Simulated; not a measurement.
## Tl: the effect of functional

Crystal: Tl.

```
Tl
1.0
     3.45600    0.00000    0.00000
    -1.72800    2.99298    0.00000
     0.00000    0.00000    5.52500
Tl
2
Direct
  0.66667 0.33333 0.75000
  0.33333 0.66667 0.25000
```

Alike in all runs:

```yaml
Program: an electronic-structure code
Task: band structure
Potentials_or_basis: all-electron LAPW, scalar-relativistic
Cutoff: 167 eV (chosen from the basis error)
Basis_error_allowed: 0.001 eV/atom
k_mesh: 9 × 9 × 5
Occupations: fermi-dirac, width 0.05 eV
Spin: no spin polarisation
```

| functional | pressure (GPa) |
| --- | --- |
| PBEsol | 0.2 |
| LDA | -1.6 |
| r2SCAN | ? |
| PBE | 3.4 |

Question: What does the run with functional r2SCAN give?

Answer: Pressure 2.1 GPa.

Timing: 4 timed runs behind this (inputs of 2 atoms) needed 16 to 20 s of wall time each, on one thread of Arm Neoverse V2. The hosts were shared, and the program was a development build.
